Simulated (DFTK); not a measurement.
InRh:

```
CELL_PARAMETERS angstrom
3.19600 0.00000 0.00000
0.00000 3.19600 0.00000
0.00000 0.00000 3.19600
ATOMIC_POSITIONS crystal
In 0.50000 0.50000 0.50000
Rh 0.00000 0.00000 0.00000
```

| Property | Result |
| --- | --- |
| Program | DFTK 0.8.2 |
| Task | single point |
| Functional | PBEsol |
| Potentials or basis | dojo.nc.sr.pbesol.v0_4_1.standard.upf (PBEsol) |
| Cutoff | 1197 eV |
| k mesh | 8 × 8 × 8 |
| Occupations | fermi-dirac, width 0.05 eV |
| Spin | no spin polarisation |

On this cell: pressure -0.6 GPa; largest force zero by symmetry; band gap on the k mesh none (metal or under the smearing width).

The same run follows on a disturbed copy (atoms moved at random, drawn with an rms of 0.05 Å):

```
In Rh
1.0
     3.19600    0.00000    0.00000
     0.00000    3.19600    0.00000
     0.00000    0.00000    3.19600
In Rh
1 1
Direct
  0.47901 0.49434 0.48482
  0.99671 0.98685 0.99456
```

Problem. What changes?

Solution. The energy (extrapolated to zero smearing) moves by +7.5 meV/atom; pressure -0.3 GPa; largest force 0.436 eV/Å; band gap on the k mesh none (metal or under the smearing width).

Forces on the atoms (eV/Å):
```
In   0.357 -0.153  0.198
Rh  -0.357  0.153 -0.198
```

Stress tensor (GPa, compression positive):
```
-0.43 -0.20  0.25
-0.20 -0.24 -0.11
 0.25 -0.11 -0.27
```

Of two timed runs behind this (PBEsol single point; inputs of 2 atoms), the shorter took 1.8 min of wall time and the longer 27 min, on one thread of Intel Xeon Platinum 8488C (Sapphire Rapids) or Intel Xeon at 2.7 GHz. Launch command: `julia --threads=1 run.jl`. The hosts were shared with other jobs, which can slow a run.
